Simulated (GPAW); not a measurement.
Al3Pd2, 5 atoms in the cell. Symmetry: P-3m1, No. 164, trigonal system. The conventional cell has a = 4.212 Å, b = 4.212 Å, c = 5.172 Å, α = 90.00°, β = 90.00°, γ = 120.00°. Pd (site symmetry 3m) has 8 Al at 2.52 to 2.65 Å as nearest neighbours. Al (site symmetry 3m) has 5 Pd at 2.52 to 2.65 Å and 3 Al at 2.86 Å as nearest neighbours. Al (site symmetry -3m) has 6 Pd at 2.56 Å as nearest neighbours. The cell comes from a database or a generator and needn't be the stable form of this composition.

| Property | Result |
| --- | --- |
| Program | GPAW 26.7.0 |
| Task | relaxation of cell and atoms |
| Functional | PBEsol |
| Potentials or basis | PAW data sets generated in the run's folder for this functional |
| Cutoff | 600 eV |
| Basis | pw |
| k mesh | 5 × 5 × 4 |
| Occupations | fermi-dirac, width 0.05 eV |
| Spin | no spin polarisation |
| Target pressure | 10 GPa |
| Maxiter | 150 |
| Optimizer | BFGS |
| Fmax | 0.02 eV/Å |
| Max steps | 60 |
| Target pressure | 10 GPa |
| Convergence | density=1e-05 forces=0.0001 |

Potentials or basis: PAW data sets generated in the run's folder for this functional, pw.

Run with:

```console
$ gpaw-setup -f PBEsol Al Pd
$ OMP_NUM_THREADS=1 python run.py
```

Hardware: 1 thread of Arm Neoverse V2, on a shared host.

Task: Estimate the wall time of this run.

Result: Wall time 3.3 min on 1 thread of Arm Neoverse V2 (shared host), peak memory 0.27 GiB. Counts: scf iterations 72, plane waves 2684, bands 38, k points 17, ion steps 7.
